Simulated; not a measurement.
## One structure, 4 elements: MgO, MgS, MgSe, MgTe

Plane-wave DFT with scalar-relativistic PAW potentials, cutoff 500 eV, Γ-centred meshes chosen by cell and gap, Gaussian smearing with energies taken to zero width. Every cell was relaxed (cell and atoms) in a run of its own, within the symmetry of its start. Functional: r2SCAN.

All members share space group P6_3mc and the same sites; only the element on one set of sites changes (O, S, Se, Te). Members needn't be the stable form of their composition. Energies over the elements, where given, are against the elements' standard states in the same functional (H₂, N₂, O₂ and halogens uncorrected, Hg as a solid). The first member:

Space group P6_3mc (No. 186). a = 3.289 Å, b = 3.289 Å, c = 5.032 Å, α = 90.00°, β = 90.00°, γ = 120.00°
| atom | site | symmetry | x | y | z |
| --- | --- | --- | --- | --- | --- |
| Mg | 2b | 3m. | 0.3333 | 0.6667 | 0.0049 |
| O | 2b | 3m. | 0.3333 | 0.6667 | 0.3997 |

| compound | V (Å³/atom) | a (Å) | c (Å) | gap on mesh (eV) | energy over elements (eV/atom) |
| --- | --- | --- | --- | --- | --- |
| MgO | 11.78 | 3.289 | 5.032 | 4.22 | -2.860 |
| MgS | 22.68 | 4.029 | 6.455 | 4.15 | -1.655 |
| MgTe | 33.81 | 4.577 | 7.454 | 3.16 | -1.062 |

**Question.** Predict the member with Se.

**Answer.** V (Å³/atom) 26.30, a (Å) 4.226, c (Å) 6.802, gap on mesh (eV) 3.34, energy over elements (eV/atom) -1.474. Interpolating linearly in period between S and Te would give 28.25 Å³/atom (7.4 % too large) and a gap of 3.65 eV, with -1.359 eV/atom over the elements. Over the whole series the volume grows at each step down the group; the gap narrows; binding against the elements weakens. The p levels of the anion rise down the group and lift the valence band, the usual cause of such narrowing. Less electronegative, larger anions gain less from charge transfer and lattice energy, in line with the weaker binding.

Spin-orbit coupling is left out, which matters for the bands of heavy elements.

Run times: 8 timed runs behind this (inputs of 2 to 32 atoms) took 13 to 76 s of wall time each (median 30 s), on 1 to 10 threads of various AMD EPYC and Intel Xeon processors (where recorded). Launch command of the longest: `dft run input.yaml --threads 1 --pin off --max-ram 2560MiB --backend cpu --events-out ev --progress --plain --runs-dir out`. Some hosts were shared, and the program was a development build.
